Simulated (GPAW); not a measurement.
# Ti (P6_3/mmc) in GPAW: further runs, part 2 of 3

GPAW 26.7.0. The steps go on from the part before.

## (3) Relaxation of cell and atoms, PBEsol, target pressure 2 GPa, at which the enthalpy is minimised

Contents of run.py:

```python
from ase import Atoms
from ase.filters import FrechetCellFilter
from ase.io import write
from ase.optimize import BFGS
from ase.units import GPa
from gpaw import GPAW, PW, setup_paths

setup_paths.insert(0, '.')

atoms = Atoms(['Ti', 'Ti'],
              cell=[[2.95, 0.0, 0.0],
                    [-1.475, 2.5547749412, 0.0],
                    [0.0, 0.0, 4.68]],
              scaled_positions=[[0.6666666667, 0.3333333333, 0.75],
                                [0.3333333333, 0.6666666667, 0.25]],
              pbc=True)

calc = GPAW(mode=PW(600),
            xc='PBEsol',
            kpts={'size': (8, 8, 4), 'gamma': True},
            occupations={'name': 'fermi-dirac', 'width': 0.05},
            nbands=24,
            convergence={'density': 1e-05, 'forces': 0.0001},
            maxiter=150,
            txt='gpaw.txt')
atoms.calc = calc
opt = BFGS(FrechetCellFilter(atoms, scalar_pressure=2 * GPa), trajectory='relax.traj', logfile='-')
done = opt.run(fmax=0.02, steps=60)
calc.write('gs.gpw')
write('result.traj', atoms)
print('Converged:', done)
print('Cell:', atoms.cell.cellpar().round(4))
print('Volume:', round(atoms.get_volume(), 4))
print(atoms.get_scaled_positions().round(5))
```

Potentials or basis: PAW data sets generated in the run's folder for this functional, pw.

The run is started by

```bash
> gpaw-setup -f PBEsol Ti
> OMP_NUM_THREADS=1 python run.py
```

gpaw.txt:

```text
__  _  _
 | _ |_)|_||  |
 |__||  | ||/\| - 26.7.0

Input parameters:
  mode=PW(ecut=600.0),
  convergence={'density': 1e-05, 'forces': 0.0001},
  kpts=MonkhorstPack(size=(8, 8, 4), gamma=True),
  maxiter=150,
  nbands=24,
  occupations=Occupations(name='fermi-dirac', width=0.05),
  xc=XC(name='PBEsol')

Diagonalizing LCAO Hamiltonian
Converting LCAO to pw mode

          Ti

        Ti

Atoms  # Å, Bohr magnetons
|   | symbol |         x |        y |        z |    initial magnetic moments |
|---|--------|-----------|----------|----------|-----------------------------|
| 0 |     Ti |  1.475000 | 0.851592 | 3.510000 | ( 0.0000,  0.0000,  0.0000) |
| 1 |     Ti | -0.000000 | 1.703183 | 1.170000 | ( 0.0000,  0.0000,  0.0000) |

Unit cell  # Å
| periodic |         x |        y |        z |  lengths |     angles |
|----------|-----------|----------|----------|----------|------------|
|      yes |  2.950000 | 0.000000 | 0.000000 | 2.950000 |  90.000000 |
|      yes | -1.475000 | 2.554775 | 0.000000 | 2.950000 |  90.000000 |
|      yes |  0.000000 | 0.000000 | 4.680000 | 4.680000 | 120.000000 |

Number of symmetries: 12
Symmetry operations  # r_c * U_cc + t_c -> r_c
|    | kind |            matrix            |
|----|------|------------------------------|
|  0 |  σ   |  1, 1, 0,  0,-1, 0,  0, 0, 1 |
|  1 |  S6  |  1, 1, 0, -1, 0, 0,  0, 0,-1 |
|  2 |  E   |  1, 0, 0,  0, 1, 0,  0, 0, 1 |
|  3 |  C2  |  1, 0, 0, -1,-1, 0,  0, 0,-1 |
|  4 |  C2  |  0, 1, 0,  1, 0, 0,  0, 0,-1 |
|  5 |  C3  |  0, 1, 0, -1,-1, 0,  0, 0, 1 |
|  6 |  S6  |  0,-1, 0,  1, 1, 0,  0, 0,-1 |
|  7 |  σ   |  0,-1, 0, -1, 0, 0,  0, 0, 1 |
|  8 |  σ   | -1, 0, 0,  1, 1, 0,  0, 0, 1 |
|  9 |  i   | -1, 0, 0,  0,-1, 0,  0, 0,-1 |
| 10 |  C3  | -1,-1, 0,  1, 0, 0,  0, 0, 1 |
| 11 |  C2  | -1,-1, 0,  0, 1, 0,  0, 0,-1 |

BZ-sampling:
  Number of BZ points: 256
  Number of IBZ points: 35

  Monkhorst-Pack size: [8, 8, 4]
  Monkhorst-Pack shift: [0.0625, 0.0625, 0.125]

K-points  # in reciprocal-cell coordinates
|     |                                coordinates |     weight |
|-----|--------------------------------------------|------------|
|   0 | (  0.00000000,   0.00000000,   0.00000000) | 0.00390625 |
|   1 | (  0.00000000,   0.00000000,   0.25000000) | 0.00781250 |
|   2 | (  0.00000000,   0.00000000,   0.50000000) | 0.00390625 |
|   3 | (  0.12500000,   0.00000000,  -0.25000000) | 0.02343750 |
|   4 | (  0.12500000,   0.00000000,   0.00000000) | 0.02343750 |
|   5 | (  0.12500000,   0.00000000,   0.25000000) | 0.02343750 |
|   6 | (  0.12500000,   0.00000000,   0.50000000) | 0.02343750 |
|   7 | (  0.25000000,  -0.12500000,   0.00000000) | 0.02343750 |
|   8 | (  0.25000000,  -0.12500000,   0.25000000) | 0.04687500 |
|   9 | (  0.25000000,  -0.12500000,   0.50000000) | 0.02343750 |
| ... |                                            |            |
|  34 | (  0.50000000,   0.50000000,   0.50000000) | 0.01171875 |

Plane wave coefficients: 1194
Cutoff: 600.0 eV
[... 116 lines left out ...]
Fermi level: 8.257
Eigenvalues  # (at kpt = [0.000, 0.000, 0.000])
| band index |      eig [eV] | occ [0-2] |
|------------|---------------|-----------|
|          0 |       -48.369 |     2.000 |
|        ... |               |           |
|          2 |       -25.066 |     2.000 |
|          3 |       -24.447 |     2.000 |
|          4 |       -24.447 |     2.000 |
|          5 |       -24.383 |     2.000 |
|          6 |       -24.350 |     2.000 |
|          7 |       -24.350 |     2.000 |
[... 8 lines left out ...]
|         16 |         9.856 |     0.000 |
|         17 |         9.856 |     0.000 |
|        ... |               |           |
|         23 |        25.531 |     0.000 |

No gap
No difference between direct/indirect transitions

Stress tensor  # eV/Ang^3
|        x |        y |        z |
|----------|----------|----------|
| 0.038153 | 0.000000 | 0.000000 |
| 0.000000 | 0.038153 | 0.000000 |
| 0.000000 | 0.000000 | 0.043684 |

Forces  # eV/Ang
|        x |       y |        z |
|----------|---------|----------|
| -0.00000 | 0.00000 |  0.00001 |  # Ti   0
|  0.00000 | 0.00000 | -0.00001 |  # Ti   1

Interpolating wave functions to new cell

          Ti

        Ti

Atoms  # Å, Bohr magnetons
|   | symbol |         x |        y |        z |    initial magnetic moments |
|---|--------|-----------|----------|----------|-----------------------------|
| 0 |     Ti |  1.465622 | 0.846177 | 3.485254 | ( 0.0000,  0.0000,  0.0000) |
| 1 |     Ti | -0.000000 | 1.692354 | 1.161751 | ( 0.0000,  0.0000,  0.0000) |

Unit cell  # Å
| periodic |         x |         y |         z |  lengths |     angles |
|----------|-----------|-----------|-----------|----------|------------|
|      yes |  2.931243 |  0.000000 |  0.000000 | 2.931243 |  90.000000 |
|      yes | -1.465622 |  2.538531 | -0.000000 | 2.931243 |  90.000000 |
|      yes |  0.000000 | -0.000000 |  4.647005 | 4.647005 | 120.000000 |

Number of symmetries: 12
Symmetry operations  # r_c * U_cc + t_c -> r_c
|    | kind |            matrix            |
|----|------|------------------------------|
|  0 |  σ   |  1, 1, 0,  0,-1, 0,  0, 0, 1 |
|  1 |  S6  |  1, 1, 0, -1, 0, 0,  0, 0,-1 |
|  2 |  E   |  1, 0, 0,  0, 1, 0,  0, 0, 1 |
|  3 |  C2  |  1, 0, 0, -1,-1, 0,  0, 0,-1 |
|  4 |  C2  |  0, 1, 0,  1, 0, 0,  0, 0,-1 |
|  5 |  C3  |  0, 1, 0, -1,-1, 0,  0, 0, 1 |
|  6 |  S6  |  0,-1, 0,  1, 1, 0,  0, 0,-1 |
|  7 |  σ   |  0,-1, 0, -1, 0, 0,  0, 0, 1 |
|  8 |  σ   | -1, 0, 0,  1, 1, 0,  0, 0, 1 |
|  9 |  i   | -1, 0, 0,  0,-1, 0,  0, 0,-1 |
| 10 |  C3  | -1,-1, 0,  1, 0, 0,  0, 0, 1 |
| 11 |  C2  | -1,-1, 0,  0, 1, 0,  0, 0,-1 |

BZ-sampling:
  Number of BZ points: 256
  Number of IBZ points: 35

  Monkhorst-Pack size: [8, 8, 4]
  Monkhorst-Pack shift: [0.0625, 0.0625, 0.125]
[... 566 lines left out ...]
Fermi level: 9.093
Eigenvalues  # (at kpt = [0.000, 0.000, 0.000])
| band index |      eig [eV] | occ [0-2] |
|------------|---------------|-----------|
|          0 |       -47.426 |     2.000 |
|        ... |               |           |
|          2 |       -24.218 |     2.000 |
|          3 |       -23.443 |     2.000 |
|          4 |       -23.443 |     2.000 |
|          5 |       -23.345 |     2.000 |
|          6 |       -23.319 |     2.000 |
|          7 |       -23.319 |     2.000 |
[... 8 lines left out ...]
|         16 |        10.789 |     0.000 |
|         17 |        10.789 |     0.000 |
|        ... |               |           |
|         23 |        26.939 |     0.000 |

No gap
No difference between direct/indirect transitions

Stress tensor  # eV/Ang^3
|         x |         y |         z |
|-----------|-----------|-----------|
| -0.013674 | -0.000000 |  0.000000 |
| -0.000000 | -0.013674 |  0.000000 |
|  0.000000 |  0.000000 | -0.010026 |

Forces  # eV/Ang
|        x |       y |        z |
|----------|---------|----------|
|  0.00000 | 0.00000 |  0.00002 |  # Ti   0
| -0.00000 | 0.00000 | -0.00002 |  # Ti   1

Interpolating wave functions to new cell

          Ti

        Ti

Atoms  # Å, Bohr magnetons
|   | symbol |         x |        y |        z |    initial magnetic moments |
|---|--------|-----------|----------|----------|-----------------------------|
| 0 |     Ti |  1.441237 | 0.832099 | 3.415309 | ( 0.0000,  0.0000,  0.0000) |
| 1 |     Ti | -0.000000 | 1.664198 | 1.138436 | ( 0.0000,  0.0000,  0.0000) |

Unit cell  # Å
| periodic |         x |         y |         z |  lengths |     angles |
|----------|-----------|-----------|-----------|----------|------------|
|      yes |  2.882475 |  0.000000 |  0.000000 | 2.882475 |  90.000000 |
|      yes | -1.441237 |  2.496297 | -0.000000 | 2.882475 |  90.000000 |
|      yes | -0.000000 | -0.000000 |  4.553746 | 4.553746 | 120.000000 |

Number of symmetries: 12
Symmetry operations  # r_c * U_cc + t_c -> r_c
|    | kind |            matrix            |
|----|------|------------------------------|
|  0 |  σ   |  1, 1, 0,  0,-1, 0,  0, 0, 1 |
|  1 |  S6  |  1, 1, 0, -1, 0, 0,  0, 0,-1 |
|  2 |  E   |  1, 0, 0,  0, 1, 0,  0, 0, 1 |
|  3 |  C2  |  1, 0, 0, -1,-1, 0,  0, 0,-1 |
|  4 |  C2  |  0, 1, 0,  1, 0, 0,  0, 0,-1 |
|  5 |  C3  |  0, 1, 0, -1,-1, 0,  0, 0, 1 |
|  6 |  S6  |  0,-1, 0,  1, 1, 0,  0, 0,-1 |
|  7 |  σ   |  0,-1, 0, -1, 0, 0,  0, 0, 1 |
|  8 |  σ   | -1, 0, 0,  1, 1, 0,  0, 0, 1 |
|  9 |  i   | -1, 0, 0,  0,-1, 0,  0, 0,-1 |
| 10 |  C3  | -1,-1, 0,  1, 0, 0,  0, 0, 1 |
| 11 |  C2  | -1,-1, 0,  0, 1, 0,  0, 0,-1 |

BZ-sampling:
  Number of BZ points: 256
  Number of IBZ points: 35

  Monkhorst-Pack size: [8, 8, 4]
  Monkhorst-Pack shift: [0.0625, 0.0625, 0.125]
[... 347 lines left out ...]
Fermi level: 9.094
Eigenvalues  # (at kpt = [0.000, 0.000, 0.000])
| band index |      eig [eV] | occ [0-2] |
|------------|---------------|-----------|
|          0 |       -47.431 |     2.000 |
|        ... |               |           |
|          2 |       -24.226 |     2.000 |
|          3 |       -23.452 |     2.000 |
|          4 |       -23.452 |     2.000 |
|          5 |       -23.346 |     2.000 |
|          6 |       -23.325 |     2.000 |
|          7 |       -23.325 |     2.000 |
[... 8 lines left out ...]
|         16 |        10.764 |     0.000 |
|         17 |        10.764 |     0.000 |
|        ... |               |           |
|         23 |        26.995 |     0.000 |

No gap
No difference between direct/indirect transitions

Stress tensor  # eV/Ang^3
|         x |         y |         z |
|-----------|-----------|-----------|
| -0.012336 |  0.000000 |  0.000000 |
| -0.000000 | -0.012336 | -0.000000 |
|  0.000000 | -0.000000 | -0.012304 |

Forces  # eV/Ang
|       x |        y |        z |
|---------|----------|----------|
| 0.00000 | -0.00000 |  0.00003 |  # Ti   0
| 0.00000 |  0.00000 | -0.00003 |  # Ti   1

# Writing to gs.gpw (mode='')
```

Run time: 3.7 min. Hardware: 1 thread of Intel Xeon at 2.50GHz (Skylake/Cascade Lake), shared host; peak memory 0.24 GiB.

Results:

```yaml
Free_energy: -14.3639 eV
Relaxed_volume: 16.38 Å³/atom
Relaxed_cell: a = 2.886 Å, b = 2.886 Å, c = 4.543 Å, α = 90.00°, β = 90.00°, γ = 120.00°
Space_group_after_relaxing_to_0.05_Å: P6_3/mmc (No. 194)
Energy_change_on_relaxing_the_enthalpy_is_what_falls: -12.8 meV/atom
Ionic_steps: 6
Pressure_after_relaxing: 2.0 GPa
Band_gap_on_the_k_mesh: none (metal or under the smearing width)
```

The path:
```csv
step,energy change (eV),largest force (eV/Å),pressure (GPa),volume (Å³)
1,0.0000,0.0000,-6.41,35.27
2,-0.0198,0.0000,-4.38,34.58
3,-0.0227,0.0000,2.50,32.64
4,-0.0254,0.0000,2.00,32.76
5,-0.0255,0.0000,1.97,32.77
6,-0.0256,0.0000,1.97,32.77
```

Final structure:
```
Ti
1.0
     2.88594    0.00000    0.00000
    -1.44297    2.49930    0.00000
     0.00000    0.00000    4.54309
Ti
2
Direct
  0.66667 0.33333 0.75000
  0.33333 0.66667 0.25000
```

Caveat: the real-space grid changes only in steps as the cell moves.

(Part 2 of 3 ends here.)
